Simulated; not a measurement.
GaNi:

```
Ga Ni
1.0
     2.88600    0.00000    0.00000
     0.00000    2.88600    0.00000
     0.00000    0.00000    2.88600
Ga Ni
1 1
Direct
  0.00000 0.00000 0.00000
  0.50000 0.50000 0.50000
```

| Quantity | Value |
| --- | --- |
| Program | unnamed code |
| Task | relaxation of cell and atoms |
| Functional | LDA |
| Potentials or basis | all-electron LAPW, relativistic spinors |
| Basis error allowed | 0.001 eV/atom |
| k mesh | 7 × 7 × 7 |
| Occupations | methfessel-paxton, width 0.2 eV |
| Spin | non-collinear spin, ferromagnetic start, spin-orbit coupling |
| Starting moments | [[0.0, 0.0, 0.0], [0.577, 0.577, 0.577]] μB |
| Hubbard terms | Ni d U = 6 eV |

At the start: volume 12.02 Å³/atom.

How do energy, volume and symmetry change on relaxing?

Over 5 steps the energy falls by 19.8 meV/atom and the volume is 11.38 Å³/atom (-5.4 %); space group Pm-3m (No. 221, to 0.05 Å); moment 0.00 μB per cell.

Step by step:
```
step  energy change (eV)  largest force (eV/Å)  volume (Å³)
   1              0.0000                0.0000        24.04
   2             -0.0340                0.0000        23.21
   3             -0.0395                0.0000        22.70
   4             -0.0395                0.0000        22.75
   5             -0.0395                0.0000        22.75
```

Final structure:
```yaml
crystal:
  lattice:
    - [2.83356, 0.00000, 0.00000]
    - [0.00000, 2.83356, 0.00000]
    - [0.00000, 0.00000, 2.83356]
  atoms:
    - { symbol: Ga, position: [0.00000, 0.00000, 0.00000] }
    - { symbol: Ni, position: [0.50000, 0.50000, 0.50000] }
```

Caveat: the k mesh is thin for a metal, which can move the energy by tens of meV per atom; the magnetic state may not be the lowest; U is the effective U less J, on atomic orbitals that reach past the spheres; the U is typed as a test and isn't derived for this compound; the starting moments weren't kept.

Time and hardware: the LDA+U cell relaxation with spin-orbit coupling behind this (2 atoms in its input) took 3.5 min of wall time on 2 threads of Arm Neoverse V1, with a peak memory of 0.74 GiB. Launch command: `dft run input.yaml --threads 2 --pin off --max-ram 6144MiB --backend cpu --events-out ev --progress --plain --runs-dir out`. The host was shared, and the program was a development build.
